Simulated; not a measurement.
Runs of the program on CuS. The structure is trigonal, space group P3m1 (No. 156). Conventional cell: a = 3.623 Å, b = 3.623 Å, c = 5.320 Å, α = 90.00°, β = 90.00°, γ = 120.00°. Cu (site symmetry 3m) has 3 S at 2.15 Å as nearest neighbours. S (site symmetry 3m) has 3 Cu at 2.15 Å as nearest neighbours. Measurements of this composition are mostly on another form, of space group No. 194.

```tsv
share of exact exchange	gap on the mesh (eV)	pressure (GPa)	largest force (eV/Å)
0.3	none	0.6	0.04
0.15	none	1.0	0.04
0.05	none	1.5	0.16
0.1	none	(c)	0.10
0.25	none	(b)	(a)
```

Alike in all rows: task single point; level HSE06 form with a typed share of exact exchange; potentials or basis built-in PAW; no spin polarisation; cell as given; k mesh 5 × 5 × 3; cutoff (eV) 420; smearing fermi-dirac 0.05 eV; the mesh is coarse, so values aren't converged.

**Question.** Estimate the missing entries.

**Answer.** (a) 0.03; (b) 0.7; (c) 1.2.

Caveats: all runs use coarse meshes; the run has no spin polarisation; the PAW data sets come from PBE, with cores solved anew for the run's functional, which leaves a small shift of forces and pressure; the thresholds are loose for stress.

A gap of «none» marks a metal or a gap under the smearing width.

Run times: 5 timed runs behind this (inputs of 2 atoms) took 9.8 to 12 s of wall time each (median 11 s), on 2 threads of Intel Xeon 6975P-C (Granite Rapids). Launch command: `dft run input.yaml --threads 2 --pin off --max-ram 5632MiB --backend cpu --events-out ev --progress --plain --runs-dir out`. The hosts were shared, and the program was a development build.
